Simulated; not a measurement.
Computed with DFT, r2SCAN, PAW with the program's default frozen-core files, scalar-relativistic.

Each compound is held at the geometry listed; prototypes and MP cells needn't be known phases (conventional cell, sites, settings):

Ta2H: C222, a = 3.44 Å, b = 4.74 Å, c = 4.76 Å, α = 90.00°, β = 90.00°, γ = 90.00°; Ta 4k (0.250 0.250 0.265), H 2a (0.000 0.000 0.000); MP-relaxed cell mp-24082; 15×15×9 k mesh, smearing 0.03 eV, no spin
ZrH2: Fm-3m, a = 4.82 Å, b = 4.82 Å, c = 4.82 Å, α = 90.00°, β = 90.00°, γ = 90.00°; Zr 4a (0.000 0.000 0.000), H 8c (0.250 0.250 0.750); MP-relaxed cell mp-24155; 12×12×12 k mesh, smearing 0.03 eV, no spin
VH2: Fm-3m, a = 4.20 Å, b = 4.20 Å, c = 4.20 Å, α = 90.00°, β = 90.00°, γ = 90.00°; V 4a (0.000 0.000 0.000), H 8c (0.250 0.250 0.750); MP-relaxed cell mp-24728; 13×13×13 k mesh, smearing 0.05 eV, no spin
RbHO: Cmc2_1, a = 4.12 Å, b = 10.79 Å, c = 4.20 Å, α = 90.00°, β = 90.00°, γ = 90.00°; Rb 4a (0.500 0.862 0.261), H 4a (0.500 0.532 0.397), O 4a (0.500 0.598 0.238); MP-relaxed cell mp-626620; 7×7×6 k mesh, smearing 0.03 eV, no spin

Semilocal functionals give too small gaps and can close them; gaps under 0.4 eV may also close off the mesh.

No spin–orbit coupling, which matters for the heavy atoms here.

Order by the Bader charge on H, lowest value first.
A. Ta2H (C222)
B. ZrH2 (Fm-3m)
C. RbHO (Cmc2_1)
D. VH2 (Fm-3m)

B (-0.81 e), A (-0.73 e), D (-0.64 e), C (+0.53 e).

Timing: 4 timed runs behind this (inputs of 3 to 6 atoms) took 16 s to 1.8 min of wall time each, on 1 to 2 threads of AMD EPYC 9R45 (Zen 5), where recorded. Some hosts were shared with other jobs. The program was a development build.
